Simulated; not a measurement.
Crystal: HfPRu.

```
CELL_PARAMETERS angstrom
6.39821 0.00000 0.00000
-3.19910 5.54101 0.00000
0.00000 0.00000 3.76749
ATOMIC_POSITIONS crystal
Hf 0.58351 0.00000 0.50000
Hf 0.41649 0.41649 0.50000
Hf 0.00000 0.58351 0.50000
Ru 0.00000 0.24640 0.00000
Ru 0.75360 0.75360 0.00000
Ru 0.24640 0.00000 0.00000
P 0.00000 0.00000 0.50000
P 0.33333 0.66667 0.00000
P 0.66667 0.33333 0.00000
```

The cell comes from a database or a generator and needn't be the stable form of this composition.

- Program: an electronic-structure code
- Task: relaxation of cell and atoms
- Functional: PBEsol
- Potentials or basis: built-in PAW
- Cutoff: 420 eV (not typed: the program's choice for these potentials)
- k mesh: 5 × 5 × 7
- Occupations: fermi-dirac, width 0.05 eV
- Spin: no spin polarisation

At the start: volume 14.84 Å³/atom.

How do energy, volume and symmetry change on relaxing?

It ends after 6 steps and the volume is 14.65 Å³/atom (-1.3 %); space group P-62m (No. 189, to 0.05 Å).

The path:
```csv
step,energy change (eV),largest force (eV/Å),volume (Å³)
1,0.0000,0.1249,133.57
2,-0.0085,0.0272,130.47
3,-0.0186,0.0184,131.84
4,-0.0186,0.0201,131.81
5,-0.0186,0.0020,131.81
6,-0.0181,0.0020,131.81
```

Final structure:
```
Hf Ru P
1.0
     6.37134    0.00000    0.00000
    -3.18567    5.51774    0.00000
     0.00000    0.00000    3.74926
Hf Ru P
3 3 3
Cartesian
  3.7191 0.0000 1.8746
  1.3261 2.2969 1.8746
  -1.8596 3.2209 1.8746
  -0.7828 1.3558 0.0000
  2.4029 4.1620 0.0000
  1.5655 0.0000 0.0000
  0.0000 0.0000 1.8746
  0.0000 3.6785 0.0000
  3.1857 1.8392 0.0000
```

Caveat: the plane-wave basis is chosen anew once the cell has moved, so the energies of steps on either side of that aren't comparable; the PAW data sets come from PBE, with cores solved anew for the run's functional, which leaves a small shift of forces and pressure.

Timing: the PBEsol cell relaxation behind this (9 atoms in its input) took 65 s of wall time on 4 threads of Arm Neoverse V2, with a peak memory of 0.66 GiB. The command was `dft run input.yaml --threads 4 --pin off --max-ram 11264MiB --backend cpu --events-out ev --progress --plain --runs-dir out`. The host was shared, and the program was a development build.
